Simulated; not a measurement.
# Contact densities of SrGaGeH against volume

```yaml
crystal:
  lattice:
    - [4.22210, 0.00000, 0.00000]
    - [-2.11105, 3.65645, 0.00000]
    - [0.00000, 0.00000, 4.96910]
  atoms:
    - { symbol: Sr, position: [0.00000, 0.00000, 0.00000] }
    - { symbol: Ga, position: [0.66667, 0.33333, 0.55850] }
    - { symbol: Ge, position: [0.33333, 0.66667, 0.44020] }
    - { symbol: H, position: [0.66667, 0.33333, 0.90560] }
```

Atoms are numbered in the order listed.

Conventional cell: a = 4.222 Å, b = 4.222 Å, c = 4.969 Å, α = 90.00°, β = 90.00°, γ = 120.00°. Sr (atom 1) is surrounded by 3 H at 2.48 Å. Around Ga (atom 2) lie 1 H at 1.72 Å. Ge (atom 3) has 3 Ga at 2.51 Å as nearest neighbours. H (atom 4) is surrounded by 1 Ga at 1.72 Å.

The cell is COD entry 4124013, as deposited and not checked against the literature; nothing was relaxed.

The calculation used an electronic-structure code, DFT, PBEsol, all-electron PAW with datasets made for the crystal, scalar-relativistic.

Sampling and basis: a Γ-centred 8×8×6 k mesh, Fermi–Dirac smearing of 0.03 eV, cutoff 360 eV (chosen by the program for this cell), no spin polarisation.

The contact density is the mean electron density over the nuclear volume; its changes set Mössbauer isomer shifts. Changes below are taken from the unscaled cell, where it is 400448 e/Å³ at Sr1, 187119 e/Å³ at Ga2, 209916 e/Å³ at Ge3, 2.72651 e/Å³ at H4.


```json
{"V/V(cell)": "0.9900", "P (GPa)": "-0.8", "Δρ(0) Sr1 (e/Å³)": "?", "Δρ(0) Ga2 (e/Å³)": "?", "Δρ(0) Ge3 (e/Å³)": "-0.33", "Δρ(0) H4 (e/Å³)": "0.01"}
{"V/V(cell)": "1.0000", "P (GPa)": "-1.3", "Δρ(0) Sr1 (e/Å³)": "0.00", "Δρ(0) Ga2 (e/Å³)": "0.00", "Δρ(0) Ge3 (e/Å³)": "0.00", "Δρ(0) H4 (e/Å³)": "0.00"}
{"V/V(cell)": "1.0200", "P (GPa)": "-2.3", "Δρ(0) Sr1 (e/Å³)": "-0.12", "Δρ(0) Ga2 (e/Å³)": "0.32", "Δρ(0) Ge3 (e/Å³)": "?", "Δρ(0) H4 (e/Å³)": "-0.02"}
```

Problem. Fill in "Δρ(0) Sr1 (e/Å³)" for the row "0.9900".

Solution. 0.06.

Problem. Give the missing entry: row "0.9900", column "Δρ(0) Ga2 (e/Å³)".

Solution. -0.15.

Problem. What belongs in the row "1.0200", column "Δρ(0) Ge3 (e/Å³)"?

Solution. 0.67.

The datasets are made afresh for each cell, so very small changes are uncertain.

Timing: 3 timed runs behind this (inputs of 4 atoms) took 34 to 66 s of wall time each, on one thread of Arm Neoverse V1 or Arm Neoverse V2. Launch command: `dft run input.yaml --threads 1 --pin off --max-ram 4096MiB --backend cpu --events-out ev --progress --plain --runs-dir out`. The hosts were shared, and the program was a development build.
